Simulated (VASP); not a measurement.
# Al₂O₃: molecular dynamics with a thermostat

Al₂O₃, C2/c (no. 15), 10 atoms in the cell. PBE, molecular dynamics; PAW potentials Al, O (PBE set).

Ensemble: Nose-Hoover; Target temperature (K): 1000.

## Input

INCAR:
```
GGA = PE ; PREC = Normal
ENCUT = 400 ; EDIFF = 1E-6
NELMIN = 4 ; NELM = 60
ALGO = Normal ; LREAL = Auto
LASPH = True ; ISMEAR = 0
SIGMA = 0.05 ; ISYM = 0
LWAVE = False ; LCHARG = False
IBRION = 0 ; NSW = 60
POTIM = 1.0 ; TEBEG = 1000
ISIF = 2 ; RANDOM_SEED = 749172 0 0
MDALGO = 2 ; SMASS = 0
KPAR = 2
```

KPOINTS:
```
k-points
0
Monkhorst-Pack
  2 2 2
```

POSCAR:
```
Al2O3
1.0
    4.4334771845     -2.8698963189      0.0000000000
    4.4334771845      2.8698963189      0.0000000000
   -2.1885524425      0.0000000000      4.6578565670
Al O
4 6
Direct
    0.7420240000      0.9272510000      0.4189570000
    0.2579760000      0.0727490000      0.5810430000
    0.9272510000      0.7420240000      0.9189570000
    0.0727490000      0.2579760000      0.0810430000
    0.3926860000      0.1806220000      0.3549530000
    0.9573580000      0.0426420000      0.2500000000
    0.8193780000      0.6073140000      0.1450470000
    0.6073140000      0.8193780000      0.6450470000
    0.0426420000      0.9573580000      0.7500000000
    0.1806220000      0.3926860000      0.8549530000
```

Commands:
```
cat potpaw_PBE.64/Al/POTCAR potpaw_PBE.64/O/POTCAR > POTCAR
mpirun -np 2 vasp_std > vasp.out
```

## Result

- Mean temperature (K): 1026
- Standard error of the mean temperature (K): 183.1
- Relative fluctuation of the kinetic energy: 0.455
- Canonical value of that fluctuation: 0.272
- Rise of the mean potential energy above the start (meV/atom): 150.8
- Electronic steps per ionic step after the first: 4.9

Course of the run:

| Time (fs) | Temperature (K) | Potential energy less the first (meV/atom) |
|---|---|---|
| 1 | 1000 | 0.0 |
| 6 | 730 | 32.9 |
| 10 | 387 | 80.2 |
| 15 | 331 | 104.1 |
| 19 | 787 | 92.7 |
| 24 | 1762 | 112.1 |
| 28 | 2017 | 180.7 |
| 33 | 1528 | 243.9 |
| 37 | 1147 | 251.1 |
| 42 | 812 | 247.6 |
| 46 | 765 | 232.1 |
| 51 | 1040 | 180.9 |
| 55 | 1131 | 150.3 |
| 60 | 840 | 155.9 |

REPORT:
```
MDALGO =   2
               SCALING =       0
                 CNEXP =     9.000   14.000
           RANDOM_SEED =            749172                0                0

   original number of atomic DOF:         27
   number of independent constraints:      0
   number of active DOF:                  27

========================================
         MD step No.       1
========================================

  Atomic velocities initialized by STEP_tb

  >Energies
                    E_tot             E_pot             E_kin               EPS                ES
   e_b>   -0.72842477E+02   -0.74005907E+02    0.11634303E+01    0.00000000E+00    0.00000000E+00

  >Temperature
               T_sim     T_inst
   tmprt>   1000.000   1000.072

  >Thermostat:
           s(n+1) sdot(n+1)      s(n)   sdot(n)        Qs
   s_b>   0.00000   0.00000   0.00000   0.00000   0.06524

           RANDOM_SEED =            749172               60                0

[... steps left out ...]

========================================
         MD step No.      60
========================================

  >Energies
                    E_tot             E_pot             E_kin               EPS                ES
   e_b>   -0.72842987E+02   -0.72446733E+02    0.97756982E+00    0.49793418E-01   -0.14236169E+01

  >Temperature
               T_sim     T_inst
   tmprt>   1000.000    840.308

  >Thermostat:
           s(n+1) sdot(n+1)      s(n)   sdot(n)        Qs
   s_b>  -0.59006   0.02062  -0.61186   0.02298   0.06524

           RANDOM_SEED =            749172               60                0
```

OSZICAR:
```
N       E                     dE             d eps       ncg     rms          rms(c)
DAV:   1     0.251080923100E+03    0.25108E+03   -0.21399E+04   240   0.118E+03
DAV:   2    -0.653684681497E+02   -0.31645E+03   -0.30431E+03   326   0.290E+02
DAV:   3    -0.838546702332E+02   -0.18486E+02   -0.18412E+02   288   0.797E+01
DAV:   4    -0.840728954929E+02   -0.21823E+00   -0.21796E+00   288   0.958E+00
DAV:   5    -0.840767649255E+02   -0.38694E-02   -0.38688E-02   288   0.125E+00    0.187E+01
DAV:   6    -0.740807274816E+02    0.99960E+01   -0.43246E+01   282   0.356E+01    0.669E+00
DAV:   7    -0.740195650897E+02    0.61162E-01   -0.89460E-01   276   0.547E+00    0.356E+00
DAV:   8    -0.739930953438E+02    0.26470E-01   -0.12597E-01   282   0.282E+00    0.754E-01
DAV:   9    -0.740025538637E+02   -0.94585E-02   -0.22188E-02   288   0.110E+00    0.307E-01
DAV:  10    -0.740057906758E+02   -0.32368E-02   -0.81928E-03   270   0.605E-01    0.165E-01
DAV:  11    -0.740056934934E+02    0.97182E-04   -0.22657E-03   288   0.397E-01    0.787E-02
DAV:  12    -0.740059027840E+02   -0.20929E-03   -0.58529E-04   276   0.149E-01    0.191E-02
[... left out ...]
     59 T=   910. E= -.72843362E+02 F= -.72479943E+02 E0= -.72479943E+02  EK= 0.10588E+01 SP= -.15E+01 SK= 0.57E-01
[... last step whole ...]
       N       E                     dE             d eps       ncg     rms          rms(c)
DAV:   1    -0.724466395349E+02    0.33304E-01   -0.21869E-04   328   0.280E+00    0.152E-02
DAV:   2    -0.724467368264E+02   -0.97291E-04   -0.10097E-03   264   0.234E-01    0.121E-02
DAV:   3    -0.724467350285E+02    0.17979E-05   -0.64283E-06   258   0.184E-02    0.877E-03
DAV:   4    -0.724467336638E+02    0.13647E-05   -0.28755E-06   204   0.134E-02    0.464E-03
DAV:   5    -0.724467334655E+02    0.19831E-06   -0.53299E-07   156   0.499E-03
     60 T=   840. E= -.72842987E+02 F= -.72446733E+02 E0= -.72446733E+02  EK= 0.97757E+00 SP= -.14E+01 SK= 0.50E-01
```

Limits: 60 fs of 10 atoms are too short for converged averages; the cell is only 4.7 Å across, so each atom moves in step with near copies of itself.

VASP 6.6.1 took 152 s on 2 cores (AMD EPYC 7R13 (Zen 3)), a shared host.
